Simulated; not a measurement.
Runs of the program on TiS2. It takes space group P-3m1 (No. 164, trigonal). Conventional cell: a = 3.412 Å, b = 3.412 Å, c = 5.695 Å, α = 90.00°, β = 90.00°, γ = 120.00°. Ti (site symmetry -3m) is surrounded by 6 S at 2.43 Å. Around S (site symmetry 3m) lie 3 Ti at 2.43 Å.

| task | level | cell | k mesh | cutoff (eV) | smearing | points for each segment of the path | gap on the mesh (eV) | pressure (GPa) | largest force (eV/Å) |
| --- | --- | --- | --- | --- | --- | --- | --- | --- | --- |
| band structure | r2SCAN | as given | 9 × 9 × 5 | 500 | fermi-dirac 0.05 eV | 14 | 0.12 | (a) | 0.31 |
| relaxation of cell and atoms | BLYP | relaxed | 9 × 9 × 5 | 420 | fermi-dirac 0.05 eV | - | 0.29 | 0.0 | - |
| phonons | PBEsol | as given | 7 × 7 × 4 | 420 | fermi-dirac 0.05 eV | - | none | - | - |
| single point | PBE | as given | 9 × 9 × 5 | 420 | gaussian 0.022 eV | - | none | 0.4 | 0.13 |
| single point | PBE | as given | 9 × 9 × 5 | 420 | gaussian 0.014 eV | - | none | 0.4 | 0.13 |
| band structure | revPBE | as given | 9 × 9 × 5 | 420 | fermi-dirac 0.05 eV | 14 | none | 2.4 | 0.09 |
| single point | PBE | as given | 9 × 9 × 5 | 420 | gaussian 0.026 eV | - | none | 0.4 | 0.13 |
| single point | RPBE | as given | 9 × 9 × 5 | 420 | gaussian 0.05 eV | - | none | 3.2 | (b) |
| single point | PBE | as given | 9 × 9 × 5 | 420 | gaussian 0.025 eV | - | none | 0.4 | 0.13 |
| single point | PBE | as given | 9 × 9 × 5 | 420 | gaussian 0.024 eV | - | none | 0.4 | 0.13 |
| single point | PBE | as given | 9 × 9 × 5 | 420 | gaussian 0.015 eV | - | none | 0.4 | 0.13 |
| single point | PBE | as given | 9 × 9 × 5 | 420 | gaussian 0.027 eV | - | none | 0.4 | 0.13 |

Alike in all rows: potentials or basis built-in PAW; no spin polarisation.

**Question.** Estimate the missing entries.

**Answer.** (a) -0.2; (b) 0.07.

Caveats: the PAW data sets come from PBE, with cores solved anew for the run's functional, which leaves a small shift of forces and pressure (some runs); odd divisions of the mesh miss points on the zone boundary, where band edges often lie, so the gap on the mesh can be too wide (some runs); the plane-wave basis is chosen anew once the cell has moved, so the energies of steps on either side of that aren't comparable (some runs).

A k mesh can miss the band edges.

A gap of «none» marks a metal or a gap under the smearing width.

Wall-clock times: PBE single point (7 runs, 3 atoms), 0.49 to 0.66 s each; RPBE single point (3 atoms), 0.99 s; revPBE band structure (3 atoms), 1 s; r2SCAN band structure (3 atoms), 2.4 s; PBEsol phonon run, 8.8 s; BLYP cell relaxation (3 atoms), 25 s. They ran on 2 threads of AMD EPYC 9R45 (Zen 5) or Intel Xeon Platinum 8488C (Sapphire Rapids). Launch command: `dft run input.yaml --threads 2 --pin off --max-ram 5632MiB --backend cpu --events-out ev --progress --plain --runs-dir out`. This isn't a like-for-like benchmark. The hosts were shared, so the times are rough. The program was a development build.
